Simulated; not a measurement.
# BaBiClO2: the band gap up the ladder of functionals

An exercise on one series of results from a longer session: the logs are not shown, and one member is left open.

The runs shown are made with an electronic-structure code. PAW datasets, plane waves. (Simulation; spin polarisation is off.)

## The system as given

The cell was relaxed beforehand with r2SCAN+rVV10.

The symmetry is I4mm (No. 107, tetragonal); conventional cell a = 4.008 Å, c = 13.133 Å, 21.10 Å³ an atom. Near Ba stand 4 O at 2.59 Å and 4 Cl at 3.27 Å; near Bi stand 4 O at 2.22 Å; near Cl stand 4 Ba at 3.27 Å and 4 Bi at 3.67 Å; near O stand 2 Bi at 2.22 Å and 2 Ba at 2.59 Å.

Coordinates:

Space group I4mm (No. 107). a = 4.008 Å, b = 4.008 Å, c = 13.133 Å, α = 90.00°, β = 90.00°, γ = 90.00°
```tsv
atom	site	symmetry	x	y	z
Ba	2a	4mm	0.5000	0.5000	0.3647
Bi	2a	4mm	0.0000	0.0000	0.1669
Cl	2a	4mm	0.0000	0.0000	0.4888
O	4b	2mm.	0.0000	0.5000	0.2398
```

Set-up of the first run:

Input file input.yaml:

```yaml
crystal:
  lattice:
    - [-2.0041493845, 2.0041493845, 6.5667183492]
    - [2.0041493845, -2.0041493845, 6.5667183492]
    - [2.0041493845, 2.0041493845, -6.5667183492]
  atoms:
    - { symbol: Ba, position: [0.8646685531, 0.8646685531, 0.0] }
    - { symbol: Bi, position: [0.1668736052, 0.1668736052, 0.0] }
    - { symbol: Cl, position: [0.488789535, 0.488789535, 0.0] }
    - { symbol: O, position: [0.7398336534, 0.2398336534, 0.5] }
    - { symbol: O, position: [0.2398336534, 0.7398336534, 0.5] }
kpoints:
  mp_grid: { grid: [10, 10, 10] }
  band_path:
    path:
      - [[0.0, 0.0, 0.0], [1.537026734633e-17, -1.537026734633e-17, 0.5], [0.25, 0.25, 0.25], [1.026109763855e-17, 0.5, -1.026109763855e-17], [0.0, 0.0, 0.0], [0.5, 0.5, -0.5], [0.2732864566082, 0.7267135433918, -0.2732864566082]]
      - [[-0.2732864566082, 0.2732864566082, 0.2732864566082], [0.0, 0.0, 0.0]]
      - [[1.537026734633e-17, -1.537026734633e-17, 0.5], [-0.04657291321633, 0.04657291321633, 0.5]]
      - [[0.5, 0.5, -0.04657291321633], [0.5, 0.5, -0.5]]
    npoints: 10
hamiltonian:
  xc: pbe
scf:
  occupations: { method: fermi_dirac, width: 0.02 }
  n_extra_bands: 5
output:
  forces: true
  stress: true
  eigenvalues: true
```

Run with:

```console
dft run input.yaml --threads 4 --pin off --max-ram 5529MiB --backend cpu --events-out ev --progress --plain --runs-dir out
```

Among the steps run: Band structure with PBE; r2SCAN at the same geometry; HSE06; PBE+SOC at the same geometry; Single point with PBE0; LDA; Single point with DDH-PBE0; Single point with LC-ωPBE.

One of the session's tables, all rows but one given; the rest of the session is left out.

```
   level  gap (eV)
     PBE      1.81
  r2SCAN      2.22
   HSE06      2.99
 PBE+SOC      1.65
    PBE0         ?
     LDA      1.69
DDH-PBE0      3.41
 LC-ωPBE      7.69
```

Q: Estimate the row for PBE0 from the others.

The run gave: gap (eV): 3.69. In the column «gap (eV)» it lies between DDH-PBE0 (3.41) and LC-ωPBE (7.69).

Meshes: PBE 10×10×10, r2SCAN 10×10×10, HSE06 6×6×6, PBE+SOC 10×10×10, PBE0 6×6×6, LDA 10×10×10, DDH-PBE0 6×6×6, LC-ωPBE 6×6×6.

PBE reaches 60 % of the HSE06 value, and r2SCAN 74 %. PBE0 lies 0.69 eV above HSE06, which differs from it by screening the long-range exchange.

Caveats from the session: Warnings in the runs' records: stress exchange threshold loose, stress scf threshold loose.

Timing: 8 timed runs behind this (inputs of 5 atoms) needed 10 s to 5.3 min of wall time each (median 1.7 min), on 4 threads of Arm Neoverse V1. Of these: LDA single point, 10 s; PBE band structure, 12 s; r2SCAN single point, 19 s; LC-wPBE single point, 2.4 min; HSE06 single point, 4.7 min; PBE0 single point, 5.2 min. Each time covers all that its run computed. The hosts were shared, so the times are rough. The program was a development build.
